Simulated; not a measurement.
**Point defect: Cu interstitial in MoS₂**

The calculation used an electronic-structure code, DFT PBE+D3(BJ), scalar-relativistic, plane waves, PAW. (420 eV cutoff, 2×2×2 k-mesh, shifted by half a step, Gaussian smearing of 0.01 eV, collinear spin)

Host crystal, relaxed:

```
CELL_PARAMETERS angstrom
3.14998 0.00000 0.00000
-1.57499 2.72797 0.00000
0.00000 0.00000 6.64743
ATOMIC_POSITIONS crystal
Mo 0.00000 0.00000 0.00000
S 0.33333 0.66667 0.23563
S 0.33333 0.66667 0.76437
```

Supercell of 36 atoms, rows in host cell vectors: 0 -2 1; 2 2 1; -2 0 1. Atoms relax at the host's cell from a start displaced at random by 0.06 Å near the defect, so other minima may exist. The cell is small, so energies carry finite-size errors of tenths of an eV. The host's Kohn–Sham gap is 1.20 eV. Atoms are taken from and returned to the elements' standard states. Charged cells are corrected for image charges with the computed static dielectric tensor (mean 11.0) and aligned with the host's potential at far atoms (alignment terms reach 0.30 eV; the program doubts the alignment in some charges, where it is up to 0.30 eV). No band-filling term is added, and the Fermi level counts from the host's valence band top.

Starting moments were lost in some runs.

Defect: Cu interstitial at (0.000, 0.000, 0.500) of the host cell.

(1) What is the formation energy of the neutral defect?

(2) Does the neutral defect carry a moment, and how do its surroundings relax?

(3) Charges +1, 0 were computed. Which is stable where in the gap?

Results:

(1) 1.50 eV.

(2) It adds no moment. The nearest neighbours before are 6 S at 2.53 Å; after relaxation the atoms near the site are 4 S at 2.51 Å, 2 S at 2.52 Å; the largest move is 0.02 Å.

(3) Among the charges computed the stable one is +1 at the valence band top, changing to 0 at 0.82 eV. In charge 0 the cell has partly filled bands: a level of the defect may be part filled, the carrier may sit in the host's bands, or levels may cross between the k points, so transitions that involve it are doubtful. Other sites of the defect weren't tried. Levels between neighbouring charges: (+1/0) 0.82 eV.

Wall times, where recorded: PBE+D3(BJ) single point (36 atoms), 5.1 s on 4 threads of AMD EPYC 9R45 (Zen 5); PBE+D3(BJ) relaxation (2 runs, 37 atoms), 3.1 to 6.5 min each on 4 threads of Arm Neoverse V2. Launch command: `dft run input.yaml --threads 4 --pin off --max-ram 10240MiB --backend cpu --events-out ev --progress --plain --runs-dir out`. The times give a sense of scale, and aren't a controlled comparison. The machines were shared, and the program was a development build.
